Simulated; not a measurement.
Set up this calculation, as the native input.

```
Task                : band structure
Functional          : revPBE
Potentials or basis : all-electron LAPW, scalar-relativistic
Cutoff              : 229 eV (chosen from the basis error)
Basis error allowed : 0.001 eV/atom
k mesh              : 9 × 9 × 9
Occupations         : fermi-dirac, width 0.05 eV
Spin                : no spin polarisation
```

Crystal: AlPt.

```
Pt Al
1.0
     3.09155    0.00000    0.00000
     0.00000    3.09155    0.00000
     0.00000    0.00000    3.09155
Pt Al
1 1
Direct
  0.50000 0.50000 0.50000
  0.00000 0.00000 0.00000
```

Measurements of this composition are mostly on another form, of space group No. 198.

One way to write it, as run:

input.yaml

```yaml
crystal:
  lattice:
    - [3.091546, 0.0, 0.0]
    - [0.0, 3.091546, 0.0]
    - [0.0, 0.0, 3.091546]
  atoms:
    - { symbol: Pt, position: [0.5, 0.5, 0.5] }
    - { symbol: Al, position: [0.0, 0.0, 0.0] }
kpoints:
  mp_grid: { grid: [9, 9, 9] }
  band_path:
    path:
      - [0.0, 0.0, 0.0]
      - [0.0, 0.5, 0.0]
      - [0.5, 0.5, 0.0]
      - [0.0, 0.0, 0.0]
      - [0.5, 0.5, 0.5]
      - [0.0, 0.5, 0.0]
    npoints: 8
scf:
  occupations: { method: fermi_dirac, width: 0.05 }
hamiltonian:
  xc: revpbe
  pseudopotentials: { kind: all_electron, lapw: { basis_error: 0.001 } }
output:
  forces: true
  stress: true
  eigenvalues: true
```

Potentials or basis: all-electron LAPW, scalar-relativistic.

Run with:

```console
$ dft run input.yaml --threads 1 --pin off --max-ram 3072MiB --backend cpu --events-out ev --progress --plain --runs-dir out
```

It gave:

The pressure is 2.1 GPa and the band gap along the path is none (metal or under the smearing width).

Caveat: spin-orbit coupling is left out, which moves the levels of the heavy elements.

It took 13 s on 1 thread of Arm Neoverse V1, with other jobs on the host, peak memory 0.3 GiB.
